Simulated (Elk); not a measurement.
InSe: largest V_zz against volume scale

All-electron APW+lo DFT of a crystal at fixed atoms, scaled to volume_scale times the given cell; pressure positive in compression, energy less spherical unpolarised free atoms, largest_vzz the field gradient of largest size among the nuclei. The results are calculated, by Elk 11.2.3 patched.

The cell before it is scaled or strained (space group R3m, No. 160):
```
cell vectors (Å)
   2.0000     1.1547     8.3167
  -2.0000     1.1547     8.3167
   0.0000    -2.3094     8.3167
atoms (fractions of the cell vectors)
In  0.00000  0.00000  0.00000
In  0.11220  0.11220  0.11220
Se  0.61550  0.61550  0.61550
Se  0.83000  0.83000  0.83000
```

Settings of every row: method all-electron APW+lo; functional PBE; relativity scalar; k mesh 7x7x7; filling fermi-dirac; smearing width 0.0272 eV; radius times cutoff 8; density cutoff 16 1/bohr; wave l max 10; potential l max 7; inner l max 3; radial mesh scale 2; empty states per atom 8; radial step 4; loop limit 120; point nuclei yes; added local orbitals none.

Atom:
```csv
element,start moment (sign of the seed field),sphere radius (Å)
In,0,1.2647
In,0,1.2647
Se,0,1.1642
Se,0,1.1642
```

Limits: a layered crystal: even scaling strains the bonds within the layers, so this curve is stiffer than the crystal under pressure; field gradient without spin-orbit coupling on heavy atoms; small gap, it may come from the mesh.

```csv
row,volume scale,V (Å³/atom),largest V_zz (1e21 V/m^2)
1,0.94,27.081,-11.438
2,0.96,27.657,-11.171
3,0.98,28.234,-10.905
4,0.99,28.522,-10.772
5,1,28.81,-10.639
6,1.01,29.098,-10.507
7,1.02,29.386,-10.375
8,1.04,29.962,?
9,1.06,30.538,-9.85
```

Question: what largest V_zz should row 8 give?

Worked fit of largest V_zz. Take t = volume scale − 0.99. The shown rows have t = -0.05, -0.03, -0.01, 0, 0.01, 0.02, 0.03, 0.07. Least squares give largest V_zz = −10.7718 + 13.262 × t − 1.3 × t² 1e21 V/m^2; a straight line predicts inner rows, each left out in turn, worse (root mean square 0.0015 against 0.00031 1e21 V/m^2). All shown rows lie on it to the printed digit. The withheld row has t = 0.05, so the fit gives −10.7718 + 13.262 × (0.05) − 1.3 × (0.05)² = -10.112 1e21 V/m^2.

The calculation gave -10.111 1e21 V/m^2. The fit lies 0.001 1e21 V/m^2 (0.063 % of the column's range) below it, one unit of the last digit.

Timing: 8 of the runs behind this (Elk; inputs of 4 atoms) took 9.2 to 25 min of wall time each (median 17 min), on one thread of various Arm Neoverse and Intel Xeon processors. Launch command: `OMP_NUM_THREADS=1 elk`. The hosts were shared, so the times are rough.
